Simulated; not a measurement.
YAu: one atom moved over a plane

Computed with DFT r2SCAN, scalar-relativistic, plane waves, PAW. Cutoff 500 eV, Γ-centred 14×14×14 k-points, Gaussian smearing of 0.15 eV. Spin–orbit coupling is left out, which can shift energies with elements as heavy as these. No spin polarisation. Energies are free energies at this smearing, counted from the undisturbed cell; pressure is positive in compression.

The starting cell (as given, not relaxed at this level; it stands at 2.3 GPa, and it needn't be the usual structure):

```yaml
crystal:
  lattice:
    - [3.55900, 0.00000, 0.00000]
    - [0.00000, 3.55900, 0.00000]
    - [0.00000, 0.00000, 3.55900]
  atoms:
    - { symbol: Y, position: [0.50000, 0.50000, 0.50000] }
    - { symbol: Au, position: [0.00000, 0.00000, 0.00000] }
```

Atom 1 (Y) is moved by p along (0.707, 0.707, 0.000) and q along (0.000, 0.000, 1.000) (Å), all else fixed. Points are written (p, q).

Energy above the undisturbed cell in eV/cell (a dash: not computed):

```
 p \ q  -0.300  -0.150  0.000  0.150  0.300
-0.300    0.29    0.17   0.13   0.17   0.29
-0.150    0.16    0.06   0.03   0.06   0.16
 0.000    0.12    0.03   0.00   0.03   0.12
 0.150    0.16    0.06   0.03   0.06   0.16
 0.300    0.29    0.17   0.13   0.17   0.29
```

Pressure in GPa:

```csv
p \ q,-0.300,-0.150,0.000,0.150,0.300
-0.300,7.1,5.2,4.6,5.2,7.1
-0.150,5.1,3.4,2.8,3.4,5.1
0.000,4.5,2.8,2.3,2.8,4.5
0.150,5.1,3.4,2.8,3.4,5.1
0.300,7.1,5.2,4.6,5.2,7.1
```

Run times: 9 of the runs behind this (r2SCAN single point; inputs of 2 atoms) took 14 s to 2.6 min of wall time each (median 70 s), on one thread of Arm Neoverse V2. Launch command: `dft run input.yaml --threads 1 --pin off --max-ram 2560MiB --backend cpu --events-out ev --progress --plain --runs-dir out`. The hosts were shared, and the program was a development build.
